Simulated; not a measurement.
Relaxing CdO

Level of theory: DFT r2SCAN, scalar-relativistic, plane waves, PAW.

The start is a database structure of CdO, space group Fm-3m (No. 225).

Input of the last, converged step (default PAW datasets):

```yaml
crystal:
  lattice:
    - [0.0, 2.3609927699, 2.3609927699]
    - [2.3609927699, 0.0, 2.3609927699]
    - [2.3609927699, 2.3609927699, 0.0]
  atoms:
    - { symbol: Cd, position: [0.0, 0.0, 0.0] }
    - { symbol: O, position: [0.5, 0.5, 0.5] }
basis:
  ecutwfc: 500
kpoints:
  mp_grid: { grid: [20, 20, 20] }
hamiltonian:
  xc: r2scan
scf:
  occupations: { method: gaussian, width: 0.1 }
output:
  forces: true
  stress: true
  eigenvalues: true
relax:
  adjacent_minimum: "off"
  f_tol: 0.01
  max_steps: 80
  cell: { stress_tol: 0.05 }
```

Launched as:

```bash
dft run input.yaml --threads 1 --pin off --max-ram 2560MiB --backend cpu --events-out ev --progress --plain --runs-dir out
```

End of the output:

```
SCF converged after 5 iterations
Free energy (F): -8836.676971 eV
Harris-Foulkes:  -8836.676971 eV  (|F-HF|=0.00e0)
Internal energy: -8836.676925 eV  (E = F + TS)
E sigma→0 (E₀):  -8836.676948 eV
Entropy (-TS):   -0.000046 eV (-0.023 meV/atom)
Fermi energy:    12.428449 eV
--- Per-component energies (eV) ---
  E_band       = -382.900132
  E_kinetic    = 681.686454
  E_local      = -3047.766352  (includes V_loc(G=0)·N_el)
  E_nonlocal   = 84.482211
  E_hartree    = 1413.645745
  E_xc         = -241.661316
  E_vxc        = -350.918601  (∫ρ·V_xc dr)
  E_paw        = -4268.032902  (= ΣΔE_a)
  E_vpaw       = -601.389102  (= ΣTr[D̂ρ^β])
  E_aug_tail   = 0.001095  (compensation charges beyond the density's cutoff)
  E_vtau       = 23.712708  (kinetic-family band-sum trace: ∫τ·v_τ [+ j·A + Jᵃ·Aᵃ] dr)
  E_ewald      = -3458.435149
  E_core_change = -0.596712  (= ΣΔE_core)
  E_smearing   = -0.000046  (= −TS)
  E_closure    = 0.000000  (closes the sum)
  Σ components = -8836.676971   (vs F -8836.676971, Δ=0.00e0)
--- Forces (eV/Å), atoms counted from 1 ---
  atom   1  Cd     0.00000000     0.00000000     0.00000000
  atom   2  O      0.00000000     0.00000000     0.00000000
  max |Σ_I F_I| component: 8.74e-30 eV/Å
--- Stress (GPa, compression-positive) ---
       -0.009478       0.000000       0.000000
        0.000000      -0.009478       0.000000
        0.000000       0.000000      -0.009478
  P = ⅓ Tr σ = -0.0095 GPa (-0.095 kbar)
--- Relaxed structure (3 steps of the walk, 3 accepted, 1 SCFs on fresh bases) ---
  F+E_penalty+E_count = -8836.67697096 eV   max|allowed force component| = 5.095e-30 eV/Å   (the final SCF, on the basis selected at the relaxed cell)
  cell:  # Å, volume = 26.0556 Å³
    - [0.000000, 2.353009, 2.353009]
    - [2.353009, 0.000000, 2.353009]
    - [2.353009, 2.353009, 0.000000]
  atoms:
    - { symbol: Cd, position: [0.000000, 0.000000, 0.000000] }
    - { symbol: O, position: [0.5, 0.5, 0.5] }
```

Total energies depend on the potentials used, so only differences within one code and one set of settings carry meaning.

The result has space group Fm-3m (No. 225). Cd is coordinated by 6 O at 2.35 Å; O has 6 Cd at 2.35 Å.

Against the elements it lies at -1.26 eV/atom. The zero of energy is the elements' standard structures at the same level (O₂ as a molecule); no fitted shifts are applied.

The k mesh leaves about 4 meV/atom of noise in metals.

A structure relaxed within its symmetry needn't be a true minimum.

Time and hardware: 3 timed runs behind this (inputs of 2 atoms) needed 8.8 s to 3.1 min of wall time each, on one thread (processor not recorded). For example: r2SCAN single point, 8.8 s; r2SCAN cell relaxation, 3.1 min. This isn't a like-for-like benchmark. The program was a development build.
